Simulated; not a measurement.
Wanted: the native input for a run.

```
Task                  : relaxation of cell and atoms
Functional            : PBE
Potentials or basis   : built-in PAW
Cutoff                : 420 eV (not typed: the program's choice for these potentials)
k mesh                : 8 × 8 × 8
Occupations           : fermi-dirac, width 0.05 eV
Spin                  : no spin polarisation
Target pressure       : 2 GPa
Target pressure (GPa) : 2
```

Crystal: SbAs.

```
CELL_PARAMETERS angstrom
2.03271 1.17359 3.71659
-2.03271 1.17359 3.71659
0.00000 -2.34718 3.71659
ATOMIC_POSITIONS crystal
Sb 0.77090 0.77090 0.77090
As 0.22910 0.22910 0.22910
```

The cell is a database's computed one.

These files were run (other wordings do the same):

input.yaml

```yaml
crystal:
  lattice:
    - [2.0327141219, 1.1735880455, 3.7165943]
    - [-2.0327141219, 1.1735880455, 3.7165943]
    - [0.0, -2.3471760909, 3.7165943]
  atoms:
    - { symbol: Sb, position: [0.77090159, 0.77090159, 0.77090159] }
    - { symbol: As, position: [0.22910041, 0.22910041, 0.22910041] }
hamiltonian:
  xc: pbe
  pseudopotentials: { kind: paw }
kpoints:
  mp_grid: { grid: [8, 8, 8] }
scf:
  occupations: { method: fermi_dirac, width: 0.05 }
output:
  forces: true
  stress: true
  eigenvalues: true
relax:
  f_tol: 0.01
  max_steps: 40
  cell: { stress_tol: 0.05, p_target: 2.0 }
```

Potentials or basis: built-in PAW.

Run with:

```console
$ dft run input.yaml --threads 2 --pin off --max-ram 5632MiB --backend cpu --events-out ev --progress --plain --runs-dir out
```

It gave:

The relaxed volume is 25.55 Å³/atom, the relaxed cell is a = 4.263 Å, b = 4.263 Å, c = 4.263 Å, α = 57.09°, β = 57.09°, γ = 57.09° and the space group after relaxing (to 0.05 Å) is R3m (No. 160). The energy change on relaxing (the enthalpy is what falls) is +4.9 meV/atom, the ionic steps are 6 and the pressure after relaxing is 2.0 GPa. The band gap on the k mesh is none (metal or under the smearing width).

Caveat: the plane-wave basis is chosen anew once the cell has moved, so the energies of steps on either side of that aren't comparable.

Wall time 21 s on 2 threads of Arm Neoverse V2 (shared host), peak memory 0.4 GiB.
